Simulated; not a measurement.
# GeMo3: a closer look at a trial structure, part 2 of 3

Aim: for this structure of GeMo3, compute bands, density of states and charges, tighten the relaxation and compute its phonons.

DFT PBE, scalar-relativistic, plane waves, PAW.

### 3 A stricter relaxation, on the response runs' mesh and smearing

The input, input.yaml:

```yaml
crystal:
  lattice:
    - [4.9590472442, 0.0, 0.0]
    - [0.0, 4.9590472442, 0.0]
    - [0.0, 0.0, 4.9590472442]
  atoms:
    - { symbol: Ge, position: [0.0, 0.0, 0.0] }
    - { symbol: Ge, position: [0.5, 0.5, 0.5] }
    - { symbol: Mo, position: [0.25, 0.0, 0.5] }
    - { symbol: Mo, position: [0.75, 0.0, 0.5] }
    - { symbol: Mo, position: [0.0, 0.5, 0.25] }
    - { symbol: Mo, position: [0.0, 0.5, 0.75] }
    - { symbol: Mo, position: [0.5, 0.75, 0.0] }
    - { symbol: Mo, position: [0.5, 0.25, 0.0] }
basis:
  ecutwfc: 420
kpoints:
  mp_grid: { grid: [8, 8, 8] }
hamiltonian:
  xc: pbe
scf:
  occupations: { method: fermi_dirac, width: 0.15 }
output:
  forces: true
  stress: true
  eigenvalues: true
relax:
  adjacent_minimum: "off"
  f_tol: 0.001
  max_steps: 60
  cell: { stress_tol: 0.01 }
```

Launch:

```
dft run input.yaml --threads 1 --pin off --max-ram 2560MiB --backend cpu --events-out ev --progress --plain --runs-dir out
```

What it wrote:

```text
Warning: RAYON_NUM_THREADS=1 ignored (pool sized by the plan → 1); use --threads N
band count auto-derived: 69 (N_el = 112.0; filled up to band 56; 68 by the electrons, moments and atoms)
Engine: dft, x86_64-unknown-linux-gnu
Pseudopotentials: kind: paw
Pseudopotential: Ge, paw, valence charge 14, recommended cutoff 420 eV (normal), Ge.paw
Pseudopotential: Mo, paw, valence charge 14, recommended cutoff 420 eV (normal), Mo.paw
Functional definition: PBE
  parameter kappa = 0.804
  parameter beta = 0.06672455060314922
  exchange = pbe_x(kappa = kappa, mu = beta*pi^2/3)
  correlation = pbe_c(beta = beta)
Crystal: 8 atoms, lattice volume = 121.954 Å³
Basis set: ecut = 420 eV, 2373 PW (Γ), exchange–correlation on 72×72×72 points (8 copies of the dense FFT grid, shifted against one another)
Bands: 69, of which v1, the nominal top of the filled ones, is band 56 counted from 1 (55 counted from 0)
Symmetry: 48 space group operations
Space group: Pm-3n (ITA 223), of the structure as read, at distance tolerance 5.0e-5 Å
k-points: 35 of 512
Non-local potential: Ge, projectors of the file, l = 0: 2, l = 1: 2, l = 2: 3, l = 3: 1
Non-local potential: Mo, projectors of the file, l = 0: 3, l = 1: 2, l = 2: 2, l = 3: 1
PAW form: soft (Blöchl's): semilocal exchange-correlation on the pseudo side does not see the compensation charge
PAW one-centre angular grid: Ge, 590 points (default); XC on 64 Gauss nodes
PAW one-centre angular grid: Mo, 590 points (default); XC on 64 Gauss nodes
Initial density: superposition of atomic densities (neutral atoms: chi_scale 0, normalization atom), corrected by the library's trained network
Initial wavefunctions: pseudopotential atomic-orbital guess
Functional: x = pbe(κ = 0.804, μ = 0.2195149727645171), c = pbe(β = 0.06672455060314922)
SCF iter   1: F=—  HF=-38327.453469 eV  |F-HF|=—  |Δ(HF+E_count)|=         —  Δρ=5.33e-3  dr2=1.94e-2  ethr=1.77e-3  ⟨swp⟩=5.3  Hψ=7780  notcnv=0
preconditioner: auto → Kerker (q_TF=auto, 2.690 Å⁻¹)  [metal: Δε(μ)=0.025 eV  Ē_g=12.060 eV  σ=0.150 eV  W_gap=0.04  n_scr=32 (ndim 8)  ℏωp=26.9 eV  f_vac=0.000  D(μ)=4.20/eV (n_scr^D=26)]
SCF iter   2: F=—  HF=-38327.452614 eV  |F-HF|=—  |Δ(HF+E_count)|=   8.55e-4  Δρ=2.97e-3  dr2=6.42e-3  ethr=1.73e-5  ⟨swp⟩=2.0  Hψ=3038  notcnv=0
SCF iter   3: F=—  HF=-38327.451626 eV  |F-HF|=—  |Δ(HF+E_count)|=   9.88e-4  Δρ=3.97e-4  dr2=7.61e-5  ethr=5.73e-6  ⟨swp⟩=2.3  Hψ=4196  notcnv=0
SCF iter   4: F=—  HF=-38327.451620 eV  |F-HF|=—  |Δ(HF+E_count)|=   5.07e-6  Δρ=1.54e-4  dr2=1.85e-5  ethr=6.79e-8  ⟨swp⟩=2.2  Hψ=3654  notcnv=0
SCF iter   5: F=—  HF=-38327.451608 eV  |F-HF|=—  |Δ(HF+E_count)|=   1.22e-5  Δρ=3.56e-5  dr2=9.77e-7  ethr=1.65e-8  ⟨swp⟩=2.0  Hψ=3494  notcnv=0
SCF iter   6: F=-38327.451608 eV  HF=-38327.451608 eV  |F-HF|=1.53e-10  |Δ(HF+E_count)|=   1.35e-8  Δρ=1.07e-5  dr2=5.78e-8  ethr=8.93e-11  ⟨swp⟩=5.1  Hψ=8709  notcnv=0
SCF 1 converged in 6 iterations: F = -38327.451608 eV  dr2 = 5.78e-8
relax step   1: F+E_penalty+E_count = -38327.45160834 eV  Δ(F+E_penalty+E_count) = +0.000e0 eV  max|allowed force component| = 9.107e-18 eV/Å  Δτ_max = 0.0000 Å  P = +0.221 GPa  Ω = 121.954 Å³  (6 SCF iters, dr2 threshold 1.00e-7 eV, accepted)
Crystal: 8 atoms, lattice volume = 122.237 Å³
Initial density: handed on by an earlier stage of this run
Initial wavefunctions: those handed on with the density
iter 1 solved again at ethr=1.68e-8 eV; its pass at ethr=3.10e-3 eV (dr2=1.88e-5 eV) is discarded
SCF iter   1: F=—  HF=-38327.451412 eV  |F-HF|=—  |Δ(HF+E_count)|=         —  Δρ=1.19e-4  dr2=1.23e-5  ethr=1.68e-8  ⟨swp⟩=3.1  Hψ=11492  notcnv=0
preconditioner: auto → Kerker (q_TF=auto, 2.689 Å⁻¹)  [metal: Δε(μ)=0.007 eV  Ē_g=12.042 eV  σ=0.150 eV  W_gap=0.01  n_scr=32 (ndim 8)  ℏωp=26.9 eV  f_vac=0.000  D(μ)=4.24/eV (n_scr^D=26)]
SCF iter   2: F=—  HF=-38327.451431 eV  |F-HF|=—  |Δ(HF+E_count)|=   1.81e-5  Δρ=7.41e-5  dr2=4.54e-6  ethr=1.10e-8  ⟨swp⟩=1.0  Hψ=2415  notcnv=0
SCF iter   3: F=—  HF=-38327.451431 eV  |F-HF|=—  |Δ(HF+E_count)|=   5.95e-7  Δρ=1.30e-5  dr2=1.67e-7  ethr=4.06e-9  ⟨swp⟩=2.0  Hψ=3515  notcnv=0
iter 4 did not close the SCF: its close was put off for the readings that it lacked (scf_convergence_deferred on its scf_iter line)
SCF iter   4: F=-38327.451431 eV  HF=-38327.451431 eV  |F-HF|=2.85e-9  |Δ(HF+E_count)|=   1.35e-7  Δρ=3.72e-6  dr2=1.08e-8  ethr=1.49e-10  ⟨swp⟩=2.0  Hψ=3531  notcnv=0
iter 5 did not close the SCF: its close was put off for the readings that it lacked (scf_convergence_deferred on its scf_iter line)
SCF iter   5: F=-38327.451431 eV  HF=-38327.451431 eV  |F-HF|=0.00e0  |Δ(HF+E_count)|=   7.54e-9  Δρ=6.07e-7  dr2=2.73e-10  ethr=9.65e-12  ⟨swp⟩=2.0  Hψ=3556  notcnv=0
SCF iter   6: F=-38327.451431 eV  HF=-38327.451431 eV  |F-HF|=1.46e-11  |Δ(HF+E_count)|=  1.02e-10  Δρ=1.69e-7  dr2=2.61e-11  ethr=1.00e-12  ⟨swp⟩=1.0  Hψ=4970  notcnv=0
SCF 2 converged in 6 iterations: F = -38327.451431 eV  dr2 = 2.61e-11
relax step   2: F+E_penalty+E_count = -38327.45143104 eV  Δ(F+E_penalty+E_count) = +1.773e-4 eV  max|allowed force component| = 9.975e-18 eV/Å  Δτ_max = 0.0000 Å  P = -0.323 GPa  Ω = 122.237 Å³  energy of the carried Pulay correction = -8.621e-5 eV  (6 SCF iters, dr2 threshold 1.22e-7 eV, rejected (line search))
Crystal: 8 atoms, lattice volume = 122.069 Å³
iter 1 solved again at ethr=5.69e-9 eV; its pass at ethr=3.10e-3 eV (dr2=6.37e-6 eV) is discarded
SCF iter   1: F=—  HF=-38327.451636 eV  |F-HF|=—  |Δ(HF+E_count)|=         —  Δρ=6.90e-5  dr2=4.16e-6  ethr=5.69e-9  ⟨swp⟩=3.1  Hψ=11508  notcnv=0
preconditioner: auto → Kerker (q_TF=auto, 2.689 Å⁻¹)  [metal: Δε(μ)=0.007 eV  Ē_g=12.050 eV  σ=0.150 eV  W_gap=0.01  n_scr=32 (ndim 8)  ℏωp=26.9 eV  f_vac=0.000  D(μ)=4.23/eV (n_scr^D=26)]
SCF iter   2: F=—  HF=-38327.451652 eV  |F-HF|=—  |Δ(HF+E_count)|=   1.60e-5  Δρ=4.28e-5  dr2=1.53e-6  ethr=3.72e-9  ⟨swp⟩=1.0  Hψ=2415  notcnv=0
SCF iter   3: F=—  HF=-38327.451652 eV  |F-HF|=—  |Δ(HF+E_count)|=   2.13e-7  Δρ=8.41e-6  dr2=6.83e-8  ethr=1.37e-9  ⟨swp⟩=2.0  Hψ=3517  notcnv=0
SCF iter   4: F=—  HF=-38327.451652 eV  |F-HF|=—  |Δ(HF+E_count)|=   5.85e-8  Δρ=2.36e-6  dr2=4.02e-9  ethr=6.10e-11  ⟨swp⟩=2.0  Hψ=3529  notcnv=0
SCF iter   5: F=—  HF=-38327.451652 eV  |F-HF|=—  |Δ(HF+E_count)|=   2.68e-9  Δρ=3.52e-7  dr2=8.57e-11  ethr=3.59e-12  ⟨swp⟩=2.0  Hψ=3548  notcnv=0
SCF iter   6: F=—  HF=-38327.451652 eV  |F-HF|=—  |Δ(HF+E_count)|=  4.37e-11  Δρ=9.42e-8  dr2=8.41e-12  ethr=1.00e-12  ⟨swp⟩=1.0  Hψ=2415  notcnv=0
SCF iter   7: F=-38327.451652 eV  HF=-38327.451652 eV  |F-HF|=2.18e-11  |Δ(HF+E_count)|=  7.28e-12  Δρ=1.14e-8  dr2=1.37e-13  ethr=1.00e-12  ⟨swp⟩=4.4  Hψ=8420  notcnv=0
SCF 3 converged in 7 iterations: F = -38327.451652 eV  dr2 = 1.37e-13
relax step   3: F+E_penalty+E_count = -38327.45165243 eV  Δ(F+E_penalty+E_count) = -4.410e-5 eV  max|allowed force component| = 1.106e-17 eV/Å  Δτ_max = 0.0000 Å  P = -0.000 GPa  Ω = 122.069 Å³  energy of the carried Pulay correction = -3.500e-5 eV  (7 SCF iters, accepted)
Initial wavefunctions: pseudopotential atomic-orbital guess (no wavefunctions were taken with the density)
iter 1 solved again at ethr=2.79e-8 eV; its pass at ethr=3.10e-3 eV (dr2=3.12e-5 eV) is discarded
SCF iter   1: F=—  HF=-38327.451677 eV  |F-HF|=—  |Δ(HF+E_count)|=         —  Δρ=2.49e-6  dr2=1.44e-9  ethr=2.79e-8  ⟨swp⟩=3.7  Hψ=14334  notcnv=0
eigensolver tolerance schedule: the retry pair's looser diagonalisation over-reported the residual by 21638.33 of it (diagonalisation noise at 0.24 of the residual, at the tolerance the schedule requests for it); recorded, not acted on — ethr = c·dr2/N_el stays at c = 1.0e-1
SCF iter   2: F=—  HF=-38327.451691 eV  |F-HF|=—  |Δ(HF+E_count)|=   1.50e-5  Δρ=1.11e-6  dr2=2.34e-10  ethr=1.29e-12  ⟨swp⟩=3.3  Hψ=5795  notcnv=0
SCF iter   3: F=—  HF=-38327.451691 eV  |F-HF|=—  |Δ(HF+E_count)|=  1.46e-10  Δρ=3.78e-7  dr2=3.23e-11  ethr=1.00e-12  ⟨swp⟩=1.0  Hψ=2415  notcnv=0
iter 4 did not close the SCF: its close was put off for the readings that it lacked (scf_convergence_deferred on its scf_iter line)
SCF iter   4: F=-38327.451691 eV  HF=-38327.451691 eV  |F-HF|=0.00e0  |Δ(HF+E_count)|=  1.46e-11  Δρ=3.02e-8  dr2=3.67e-13  ethr=1.00e-12  ⟨swp⟩=1.0  Hψ=2415  notcnv=0
iter 5 did not close the SCF: its close was put off for the readings that it lacked (scf_convergence_deferred on its scf_iter line)
SCF iter   5: F=-38327.451691 eV  HF=-38327.451691 eV  |F-HF|=7.28e-12  |Δ(HF+E_count)|=    0.00e0  Δρ=2.66e-8  dr2=7.21e-13  ethr=1.00e-12  ⟨swp⟩=1.0  Hψ=2415  notcnv=0
iter 6 did not close the SCF: its close was put off for the readings that it lacked (scf_convergence_deferred on its scf_iter line)
SCF iter   6: F=-38327.451691 eV  HF=-38327.451691 eV  |F-HF|=1.46e-11  |Δ(HF+E_count)|=    0.00e0  Δρ=6.25e-9  dr2=3.56e-14  ethr=1.00e-12  ⟨swp⟩=1.0  Hψ=2415  notcnv=0
iter 7 did not close the SCF: its close was put off for the readings that it lacked (scf_convergence_deferred on its scf_iter line)
SCF iter   7: F=-38327.451691 eV  HF=-38327.451691 eV  |F-HF|=0.00e0  |Δ(HF+E_count)|=    0.00e0  Δρ=4.42e-9  dr2=1.71e-14  ethr=1.00e-12  ⟨swp⟩=1.0  Hψ=2415  notcnv=0
SCF iter   8: F=-38327.451691 eV  HF=-38327.451691 eV  |F-HF|=1.46e-11  |Δ(HF+E_count)|=    0.00e0  Δρ=1.21e-9  dr2=1.05e-15  ethr=1.00e-12  ⟨swp⟩=2.0  Hψ=6095  notcnv=0
SCF 4 converged in 8 iterations: F = -38327.451691 eV  dr2 = 1.05e-15
relax step   4: F+E_penalty+E_count = -38327.45169149 eV  Δ(F+E_penalty+E_count) = -3.905e-5 eV  max|allowed force component| = 7.357e-18 eV/Å  Δτ_max = 0.0000 Å  P = -0.001 GPa  Ω = 122.069 Å³  stress off target by 6.44e-4 GPa  SCF on the basis re-selected at this cell (its energy is not comparable with the rows above)  (8 SCF iters)
basis re-selected at this cell: Δ(F+E_penalty+E_count) = -3.905e-5 eV, ΔP = -0.000 GPa vs the last step (what re-selecting the basis moved, of the pressure what is left beyond the Pulay correction that the steps carried, after the strain that the cell walked since its last selection, with what the two solves' SCF thresholds leave and, on support functions, any second-order correction that the steps lacked; it is no measure of the basis error at this ecutwfc). This SCF's stress stands 6.44e-4 GPa from its target on what of the cell is left free (relax.cell.stress_tol is 1.00e-2 GPa) and its largest allowed force component is 7.36e-18 eV/Å (relax.f_tol is 1.00e-3 eV/Å): within both
SCF converged after 8 iterations
Free energy (F): -38327.451691 eV
Harris-Foulkes:  -38327.451691 eV  (|F-HF|=1.46e-11)
Internal energy: -38327.139519 eV  (E = F + TS)
E sigma→0 (E₀):  -38327.295605 eV
Entropy (-TS):   -0.312173 eV (-39.022 meV/atom)
Fermi energy:    19.993231 eV
--- Per-component energies (eV) ---
  E_band       = -417.013478
  E_kinetic    = 2880.952206
  E_local      = -8575.975402  (includes V_loc(G=0)·N_el)
  E_nonlocal   = 1701.288474
  E_hartree    = 3292.319971
  E_xc         = -1255.738797
  E_vxc        = -1508.651832  (∫ρ·V_xc dr)
  E_paw        = -23253.547204  (= ΣΔE_a)
  E_vpaw       = -1499.267644  (= ΣTr[D̂ρ^β])
  E_aug_tail   = 0.000781  (compensation charges beyond the density's cutoff)
  E_ewald      = -13116.439548
  E_smearing   = -0.312173  (= −TS)
  E_closure    = -0.000000  (closes the sum)
  Σ components = -38327.451691   (vs F -38327.451691, Δ=0.00e0)
--- Forces (eV/Å), atoms counted from 1 ---
  atom   1  Ge     0.00000000    -0.00000000     0.00000000
  atom   2  Ge    -0.00000000     0.00000000     0.00000000
  atom   3  Mo    -0.00000000     0.00000000     0.00000000
  atom   4  Mo     0.00000000     0.00000000     0.00000000
  atom   5  Mo     0.00000000     0.00000000     0.00000000
  atom   6  Mo     0.00000000     0.00000000    -0.00000000
  atom   7  Mo    -0.00000000     0.00000000     0.00000000
  atom   8  Mo     0.00000000     0.00000000     0.00000000
  max |Σ_I F_I| component: 3.34e-18 eV/Å
--- Stress (GPa, compression-positive) ---
       -0.000644       0.000000       0.000000
        0.000000      -0.000644       0.000000
       -0.000000       0.000000      -0.000644
  P = ⅓ Tr σ = -0.0006 GPa (-0.006 kbar)
--- Band table (eV; the first three rows and the last of 35) ---
  k-point 0: bands = ["-41.2925", "-41.1964", "-41.1964", "-40.9117", "-40.9117", "-40.9117", "-16.3841", "-16.3841", "-16.2062", "-15.5215", "-15.5215", "-15.5215", "-15.0898", "-15.0898", "-15.0898", "-15.0666", "-15.0666", "-15.0666", "-14.9544", "-14.9544", "-14.9544", "-14.2472", "-14.2472", "-14.2472", "-4.7425", "-4.7425", "-4.7368", "-4.7368", "-4.7280", "-4.7280", "-4.7280", "-4.7271", "-4.7271", "-4.7271", "8.8979", "10.2843", "14.7760", "14.7760", "14.7760", "15.1745", "15.1745", "15.1745", "15.5339", "15.5339", "15.9230", "16.9442", "16.9442", "16.9442", "17.0817", "17.9738", "17.9738", "17.9738", "18.4724", "18.4724", "21.0813", "21.0813", "21.0813", "21.1070", "22.1393", "22.1393", "22.5119", "22.5119", "22.5119", "22.5723", "22.5723", "22.5723", "22.9666", "22.9666", "23.1218"]
  k-point 1: bands = ["-41.2864", "-41.1992", "-41.1884", "-40.9238", "-40.9117", "-40.9117", "-16.3815", "-16.3461", "-16.1793", "-15.5193", "-15.5193", "-15.5016", "-15.1198", "-15.1198", "-15.0847", "-15.0829", "-15.0328", "-15.0328", "-14.9605", "-14.9605", "-14.9597", "-14.3341", "-14.2474", "-14.2474", "-4.7424", "-4.7419", "-4.7371", "-4.7368", "-4.7286", "-4.7286", "-4.7280", "-4.7273", "-4.7273", "-4.7272", "8.9875", "10.2607", "14.8223", "14.8223", "14.8316", "14.9433", "15.2346", "15.2346", "15.4621", "15.8332", "16.0564", "16.7086", "16.8666", "16.8666", "17.1292", "17.9635", "18.0607", "18.0607", "18.5277", "18.5460", "20.9129", "21.0121", "21.0121", "21.3560", "21.9033", "21.9905", "22.3728", "22.3728", "22.4951", "22.4951", "22.6231", "22.6756", "22.7004", "22.9371", "22.9633"]
  k-point 2: bands = ["-41.2712", "-41.2071", "-41.1632", "-40.9581", "-40.9117", "-40.9117", "-16.3735", "-16.3154", "-16.0209", "-15.5142", "-15.5142", "-15.4468", "-15.1473", "-15.1473", "-15.1295", "-15.0702", "-14.9976", "-14.9976", "-14.9745", "-14.9731", "-14.9731", "-14.5770", "-14.2480", "-14.2480", "-4.7421", "-4.7405", "-4.7379", "-4.7366", "-4.7305", "-4.7305", "-4.7280", "-4.7273", "-4.7273", "-4.7273", "9.2325", "10.1943", "14.3545", "14.9424", "14.9424", "14.9683", "15.3676", "15.3676", "15.6018", "16.1395", "16.3953", "16.5810", "16.8020", "16.8020", "17.2626", "17.9212", "18.1059", "18.1059", "18.5780", "18.6359", "20.3103", "20.8812", "20.8812", "21.5855", "21.7239", "21.7344", "22.0400", "22.0400", "22.3838", "22.4050", "22.4050", "22.6560", "22.6804", "22.8304", "22.9073"]
  k-point 34: bands = ["-41.0726", "-41.0726", "-41.0726", "-41.0726", "-41.0726", "-41.0726", "-15.4398", "-15.4398", "-15.4069", "-15.4069", "-15.4069", "-15.4069", "-15.4069", "-15.4069", "-15.0853", "-15.0853", "-15.0853", "-15.0853", "-15.0853", "-15.0853", "-15.0261", "-15.0261", "-15.0261", "-15.0261", "-4.7375", "-4.7375", "-4.7375", "-4.7375", "-4.7330", "-4.7330", "-4.7330", "-4.7330", "-4.7330", "-4.7330", "10.5162", "10.5162", "15.2433", "15.2433", "15.2433", "15.2433", "15.2433", "15.2433", "17.0168", "17.0168", "17.0168", "17.0168", "17.0168", "17.0168", "18.4739", "18.4739", "18.4739", "18.4739", "18.7652", "18.7652", "18.7652", "18.7652", "18.7652", "18.7652", "21.1362", "21.1362", "21.1362", "21.1362", "21.1362", "21.1362", "22.0835", "22.0835", "22.0835", "22.0835", "22.0835"]
--- Relaxed structure (3 steps of the walk, 2 accepted, 1 SCFs on fresh bases) ---
  F+E_penalty+E_count = -38327.45169149 eV   max|allowed force component| = 7.357e-18 eV/Å   (the final SCF, on the basis selected at the relaxed cell)
  cell:  # Å, volume = 122.0686 Å³
    - [4.960604418292271, -7.703719777548943e-34, 0.0]
    - [-7.703719777548943e-34, 4.960604418292271, 0.0]
    - [0.0, 0.0, 4.960604418292271]
  atoms:
    - { symbol: Ge, position: [-1.4222421682275219e-36, 1.656121991447158e-36, 6.953183933556775e-37] }
    - { symbol: Ge, position: [0.5, 0.5, 0.5] }
    - { symbol: Mo, position: [0.25, 3.331207211804017e-35, 0.5] }
    - { symbol: Mo, position: [0.7499999999999999, -4.436131349609221e-35, 0.5] }
    - { symbol: Mo, position: [3.7863247056368164e-36, 0.5, 0.25] }
    - { symbol: Mo, position: [3.7863247056368164e-36, 0.5, 0.7499999999999999] }
    - { symbol: Mo, position: [0.5, 0.7499999999999999, 5.941811725039425e-37] }
    - { symbol: Mo, position: [0.5, 0.25, 5.941811725039425e-37] }
```

Wall time 81 s (1 thread of Intel Xeon Platinum 8259CL at 2.50GHz (Skylake/Cascade Lake), shared host); peak memory 0.59 GiB.

The steps of the relaxation:

| step | energy from step 1 (eV/cell) | largest force component (eV/Å) | pressure (GPa) | volume (Å³) |
| --- | --- | --- | --- | --- |
| 1 | 0.0000 | 0.0000 | 0.22 | 121.95 |
| 2 | 0.0002 | 0.0000 | -0.32 | 122.24 |
| 3 | 0.0000 | 0.0000 | 0.00 | 122.07 |
| 4 | -0.0001 | 0.0000 | 0.00 | 122.07 |

Step 1 is the start. Step 4 repeats the geometry before it on a plane-wave basis chosen anew for that cell, so its energy need not be comparable with the rows above. Step 2 was tried and not accepted.

|  | before | after | change |
| --- | --- | --- | --- |
| a (Å) | 4.959 | 4.961 | 0.0 % |
| b (Å) | 4.959 | 4.961 | 0.0 % |
| c (Å) | 4.959 | 4.961 | 0.0 % |
| volume (Å³/atom) | 15.24 | 15.26 | +0.1 % |
| shortest distance (Å) | 2.480 | 2.480 | 0.0 % |
| space group (0.01 Å) | Pm-3n | Pm-3n | same |

The run keeps the 48 symmetry operations of the start, so it could not have lowered the symmetry.

(Part 2 of 3 ends here.)
